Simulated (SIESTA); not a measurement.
Ti3Nb under changes of volume

One of the cells (17.861 Å³/atom); the others are scaled copies at fixed shape and fractional positions:

```xyz
4
Lattice="9.1069 0.0000 0.0000 0.0000 1.6166 2.4264 0.0000 -1.6166 2.4264" Properties=species:S:1:pos:R:3 pbc="T T T"
Nb    4.5535    0.0000    1.1387
Ti    6.8443    0.0000    3.8402
Ti    2.2626    0.0000    3.8402
Ti    0.0000    0.0000    0.8864
```

The cell comes from a database or a generator and needn't be the stable form of this composition.

| Quantity | Value |
| --- | --- |
| Program | SIESTA 5.4.2 |
| Functional | PBEsol |
| Potentials or basis | PseudoDojo 0.4 standard (PBEsol files) |
| Basis | DZP (energy shift 0.003 Ry; two zetas on semicore shells) |
| Grid cutoff | 800 Ry |
| Energy shift | 0.003 Ry |
| k mesh | 3 × 10 × 10 |
| Occupations | fermi-dirac, width 0.05 eV |
| Spin | no spin polarisation |

| volume (Å³/atom) | energy over the lowest point (meV/atom) | pressure (GPa) | largest force (eV/Å) |
| --- | --- | --- | --- |
| 16.460 | 5.65 | 4.1 | 0.183 |
| 16.810 | 0.00 | 1.2 | 0.148 |
| 17.161 | ? | ? | ? |
| 17.861 | 18.51 | -6.4 | 0.073 |
| 18.211 | 34.85 | -8.4 | 0.090 |
| 18.562 | 55.48 | -10.3 | 0.115 |

**Question.** What does the run at 17.161 Å³/atom give?

**Answer.** Energy over the lowest point 0.58 meV/atom; pressure -1.6 GPa; largest force 0.120 eV/Å.

Worked out: A Birch-Murnaghan fit of order 3 (a polynomial in V^(-2/3)) to the other rows has its minimum at 16.95 Å³/atom with B0 = V·E''(V) = 134 GPa and B' = 3.6 at fixed shape and positions, which overstates the stiffness. It gives 0.62 meV/atom at 17.161 Å³/atom, against the run's 0.58, and -dE/dV = -1.6 GPa, against -1.6.

Energies are extrapolated to zero smearing.

Caveats: the basis of atomic orbitals isn't converged, which shifts pressures, moduli and gaps.

Time and hardware: 6 timed runs behind this (PBEsol single point; inputs of 4 atoms) took 3.1 to 3.6 min of wall time each (median 3.4 min), on one thread of Arm Neoverse V2. Launch command of the longest: `siesta < Ti3Nb.fdf > Ti3Nb.out 2>&1`. The hosts were shared, so the times are rough.
